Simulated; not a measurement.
**MnFeAs: from the end of a run back to its start**

MnFeAs is taken in the coordinates of a database entry, unrelaxed (space group P4/nmm), 6 atoms in the cell. Forces or pressure are large there, so the entry is far from the computed equilibrium and may be faulty or of a sample under other conditions, or the chosen U doesn't suit it. Source: COD entry 1526827; the sample's temperature and pressure aren't taken into account, and it need not be the stable phase.

```xyz
6
Lattice="3.7429 0.0000 0.0000 0.0000 3.7429 0.0000 0.0000 0.0000 5.9947" Properties=species:S:1:pos:R:3 pbc="T T T"
Fe    0.0000    0.0000    0.0000
Fe    1.8715    1.8715    0.0000
As    0.0000    1.8715    4.4720
As    1.8715    0.0000    1.5227
Mn    0.0000    1.8715    1.9741
Mn    1.8715    0.0000    4.0206
```

Numbers behind element symbols give the atom's place in this list.

Computed with DFT, r2SCAN+U, PAW, plane waves, scalar-relativistic.

```
Hubbard term (Dudarev form) : U − J = 5.3 eV on Fe d; U − J = 3.9 eV on Mn d, on Löwdin-orthonormalised all-electron atomic orbitals
Plane-wave cutoff           : 500 eV
k-point mesh                : 6×6×4 (Γ-centred)
Occupations                 : Fermi–Dirac smearing, 0.03 eV
```

The total moment includes the space between the atomic spheres.

A static U favours moments and orbital order; the result depends on U and need not be the measured state.

The mesh is too coarse to rank close states of a metal with certainty: differences of some tens of meV/atom may change, at times in sign.

“Plain SCF” means no search for lower states. The default search runs further SCF cycles only where the state itself hints at a lower one. With a search on, the program may also reshape the start on open shells. Ends within 0.2 meV/atom and 0.1 μB count as one state.

One run gave this history:

```tsv
iteration	Harris–Foulkes energy + 26499 (eV)	largest residual (eV)	M (μB)	absolute moment (μB)
1	0.3787	2.42e+00	-3.38	15.95
2	-0.8814	2.31e+00	-3.65	15.84
3	-2.5285	1.51e+00	-3.97	15.68
4	-3.0664	4.82e-01	-3.92	15.58
5	-3.2352	1.01e-01	-3.93	15.46
6	-3.2792	1.47e-02	-3.92	15.40
7	-3.3083	9.12e-03	-3.91	15.38
9	-3.3575	1.08e-02	-3.99	15.26
11	-3.3674	1.29e-02	-4.00	15.20
13	-3.3513	1.17e-02	-3.98	15.29
16	-3.3811	1.23e-02	-4.02	15.13
18	-3.4009	2.70e-04	-4.04	14.96
20	-3.4000	2.31e-04	-4.04	14.98
22	-3.4015	2.11e-04	-4.04	14.96
24	-3.4020	3.48e-06	-4.05	14.93
26	-3.4020	2.87e-06	-4.05	14.93
28	-3.4020	5.27e-08	-4.05	14.93
```

It ended ferrimagnetic, site moments Fe1 2.57, Fe2 2.57, Mn5 -4.33, Mn6 -4.33 μB, total -4.06 μB per cell, no gap on the k-mesh.

Task: These set-ups ended in different states. Which one gave the run above?
A. parallel moments scaled by 0.1, plain SCF [Fe1 0.40, Fe2 0.40, Mn5 0.45, Mn6 0.45 μB]
B. opposed moments +--+, default search for lower states [Fe1 4.00, Fe2 -4.00, Mn5 -4.50, Mn6 4.50 μB]
C. parallel moments, plain SCF [Fe1 4.00, Fe2 4.00, Mn5 4.50, Mn6 4.50 μB]
D. opposed moments ++--, plain SCF [Fe1 4.00, Fe2 4.00, Mn5 -4.50, Mn6 -4.50 μB]

Result: D. The others ended as follows, with energies against this run: “parallel moments scaled by 0.1, plain SCF” ferromagnetic, +270 meV/atom; “parallel moments, plain SCF” ferromagnetic, +146 meV/atom; “opposed moments +--+, default search for lower states” antiferromagnetic, -31.6 meV/atom.

Run times: 4 timed runs behind this (inputs of 6 atoms) took 51 s to 3.7 min of wall time each, on 2 threads (processor not recorded). The program was a development build.
